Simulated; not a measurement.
Runs of the program on SrO. It takes space group P6_3/mmc (No. 194, hexagonal). The conventional cell has a = 3.553 Å, b = 3.553 Å, c = 6.217 Å, α = 90.00°, β = 90.00°, γ = 120.00°. Sr (site symmetry -6m2) is surrounded by 6 O at 2.57 Å. Around O (site symmetry -3m) lie 6 Sr at 2.57 Å. Measurements of this composition are mostly on another form, of space group No. 225.

| task | level | cell | cutoff (eV) | basis error allowed | gap on the mesh (eV) | pressure (GPa) |
| --- | --- | --- | --- | --- | --- | --- |
| band structure | r2SCAN | as given | 199 | 0.002 eV/atom | (a) | -0.4 |
| band structure | LDA | as given | 198 | 0.002 eV/atom | 2.87 | (b) |
| band structure | PBEsol | as given | 199 | 0.002 eV/atom | 2.94 | -2.4 |
| band structure | PBE | as given | 199 | 0.002 eV/atom | 3.08 | 1.4 |
| single point | PBE | as given | 216 | 0.001 eV/atom | 3.08 | 1.4 |
| single point | PBE | atoms moved at random, drawn with an rms of 0.05 Å | 226 | 0.001 eV/atom | 3.06 | 1.7 |

Alike in all rows: potentials or basis all-electron LAPW, scalar-relativistic; no spin polarisation; k mesh 9 × 9 × 5; smearing fermi-dirac 0.05 eV.

Task: Fill in the values left out.

Result: (a) 3.56; (b) -5.6.

Caveats: an odd mesh through Γ misses points on the zone boundary, where band edges often lie (some runs).

A k mesh can miss the band edges, and the runs leave out spin-orbit coupling on Sr.

Wall-clock times with 4 atoms in the input: PBE band structure, 12 s; LDA band structure, 13 s; PBEsol band structure, 13 s; r2SCAN band structure, 14 s; PBE single point (2 runs), 14 s to 2.4 min each. They ran on 2 threads of Arm Neoverse V1 or Intel Xeon Platinum 8488C (Sapphire Rapids). The times give a sense of scale, and aren't a controlled comparison. The hosts were shared, and the program was a development build.
